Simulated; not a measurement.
**H4NCl: do energies and stresses tell the same story?**

All numbers below come from an electronic-structure code, DFT r2SCAN, scalar-relativistic, plane waves, PAW.

Cutoff 500 eV; k points 6×6×6 on the computed 6-atom cell (Γ-centred); Gaussian smearing, width 0.02 eV; no spin polarisation.

Relaxed cell: P-43m, a = 3.831 Å, b = 3.831 Å, c = 3.831 Å, α = 90.00°, β = 90.00°, γ = 90.00°, 6 atoms in the primitive cell. Whether it is the stable form of this composition wasn't checked.

Energies at zero smearing and pressures from the stress tensor, at volumes with shape and atoms relaxed:
| V (Å³/atom) | E − E(first) (meV/atom) | P (GPa) |
| --- | --- | --- |
| 8.811 | 0.00 | 1.92 |
| 9.092 | -2.42 | 0.89 |
| 9.374 | -3.16 | 0.03 |
| 9.655 | -2.52 | -0.71 |
| 9.936 | -0.72 | -1.31 |

Question: Check P = −dE/dV between neighbouring volumes, and get the bulk modulus from the pressures alone.

Answer: With 1 eV/Å³ = 160.2 GPa:
```tsv
middle V (Å³/atom)	−ΔE/ΔV (GPa)	mean P (GPa)
8.952	1.376	1.405
9.233	0.424	0.462
9.514	-0.366	-0.336
9.795	-1.023	-1.007
```

The two differ by 0.04 GPa at most. The mean of two end pressures misses the average over a step by about ΔV² P″/12, up to 0.02 GPa here; with that taken off 0.03 GPa remains, from the finite cutoff, the mesh or the relaxation's tolerance. Around V = 9.374 Å³/atom, the two neighbours give B = −V ΔP/ΔV = 9.374 × 1.60 / 0.562 = 26.6 GPa, against B0 = 26.3 GPa from the Birch–Murnaghan fit of the energies.

Cost: 6 runs of about 2.9 core-minutes in all, on Arm Neoverse V1 (shared hosts).